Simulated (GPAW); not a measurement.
# BaAlSiH in GPAW: convergence with convergence criteria

Input of the first run (convergence criteria density=0.001 energy=0.01 eigenstates=0.0001); the others differ in this setting and in those tied to it:

The input run.py:

```python
from ase.dft.bandgap import bandgap
from ase.io import read, write
from ase.units import GPa
from gpaw import GPAW, PW, setup_paths

setup_paths.insert(0, '.')

atoms = read('BaAlSiH.xyz')

calc = GPAW(mode=PW(600),
            xc='PBEsol',
            kpts={'size': (6, 6, 4), 'gamma': True},
            occupations={'name': 'fermi-dirac', 'width': 0.05},
            nbands=20,
            convergence={'density': 0.001, 'energy': 0.01, 'eigenstates': 0.0001},
            maxiter=100,
            txt='gpaw.txt')
atoms.calc = calc
energy = atoms.get_potential_energy()
forces = atoms.get_forces()
stress = atoms.get_stress()
calc.write('gs.gpw')
write('result.traj', atoms)
print(f'Energy: {energy:.6f} eV')
print('Forces (eV/A):')
print(forces.round(4))
print('Stress (GPa):', (stress / GPa).round(3))
print('Fermi level:', round(calc.get_fermi_level(), 4), 'eV')
print(f'Gap: {bandgap(calc)[0]:.4f} eV, direct: {bandgap(calc, direct=True)[0]:.4f} eV')
```

Contents of BaAlSiH.xyz:

```xyz
4
Lattice="4.3342275204 0.0000000000 0.0000000000 -2.1671137602 3.7535511384 0.0000000000 0.0000000000 0.0000000000 5.2625520000" Properties=species:S:1:pos:R:3 pbc="T T T"
Ba     0.0000000000      0.0000000000      0.0022944727
Si    -0.0000000002      2.5023674257      2.8539187875
Al     2.1671137604      1.2511837127      2.4483917929
H      2.1671137604      1.2511837127      0.7099708903
```

Potentials or basis: PAW data sets generated in the run's folder for this functional, pw.

Launch:

```sh
$ gpaw-setup -f PBEsol Al Ba H Si
$ OMP_NUM_THREADS=1 python run.py
```

The cell comes from a database or a generator and needn't be the stable form of this composition.

Hardware: 1 thread of Arm Neoverse N1 (shared host).

```
                        convergence criteria  energy less the tightest run, at zero smearing (meV/atom)  SCF cycles  CPU time (s)  peak memory (GiB)
density=0.001 energy=0.01 eigenstates=0.0001                                                       0.00           7            31               0.19
                                     default                                                       0.00           9            41               0.19
                  density=1e-05 energy=1e-05                                                       0.00          10            43               0.19
                 density=1e-05 forces=0.0001                                                       0.00          11            46                0.2
density=1e-06 energy=1e-06 eigenstates=1e-10                                                       0.00          12            48               0.19
```

Against the tightest run, the energy stays within 1 meV/atom from density=0.001 energy=0.01 eigenstates=0.0001 on. The tightest run that finished is the yardstick and may itself not be fully converged.

Caveat, for the tightest run too: spin-orbit coupling is left out, which moves the levels of the heavy elements.
